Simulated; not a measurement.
## FeClO: reading a single point

```
CELL_PARAMETERS angstrom
3.76135 7.97406 0.00000
0.00000 7.97406 3.30999
3.76135 0.00000 3.30999
ATOMIC_POSITIONS crystal
Fe 0.29850 0.79850 0.70150
Fe 0.79850 0.29850 0.20150
Fe 0.20150 0.70150 0.29850
Fe 0.70150 0.20150 0.79850
O 0.45850 0.45850 0.54150
O 0.95850 0.95850 0.04150
O 0.04150 0.04150 0.45850
O 0.54150 0.54150 0.95850
Cl 0.15250 0.15250 0.84750
Cl 0.65250 0.65250 0.34750
Cl 0.34750 0.34750 0.15250
Cl 0.84750 0.84750 0.65250
```

Single point with PBE, with U_eff = 3.59 eV on Fe d (all-electron-ortho-atomic projectors), collinear spin. Cutoff 420 eV, PAW datasets, 4×4×4 Γ-centred k mesh, fermi-dirac filling (width 0.0691 eV).

Magnetic state (reached from a saved solution, and it need not be the lowest): Fe1 up, Fe2 down, Fe3 down, Fe4 up.

**Question.** What is the character of the valence top and the conduction bottom?

**Answer.** Within 0.7 eV of the edges, the states project mainly on Cl p (55 %), O p (29 %) and Fe d (14 %) below the gap and on Fe d (86 %) above it.

**Question.** How is the charge shared?

**Answer.** Bader charges in e: Fe +1.70, Cl -0.52, O -1.18. In the mean Fe gives up most and O takes most.

**Question.** Is the cell too large or too small?

**Answer.** The pressure is 8.7 GPa (compression positive), so with the atoms held at these fractions the cell would first expand; the forces are large, so a full relaxation may end otherwise. The principal stresses 5.1, 6.6, 14.5 GPa differ, so its shape would change too.

**Question.** Give the spin moments.

**Answer.** Fe1 +4.04, Fe2 -4.04, Fe3 -4.04, Fe4 +4.04 μB of spin moment in Bader basins; net size 0.00 μB a cell.

**Question.** Metal or insulator? Give the gap.

**Answer.** The gap is 1.63 eV, indirect or between spins (the least direct gap found is 1.77 eV).

Origin: a database entry at a rescaled volume. Caveats: gaps of Fe, Co and Ni magnets come out low on these datasets.

The run behind this (12 atoms in its input) took 2.8 min on 2 threads (processor not recorded). The program was a development build.
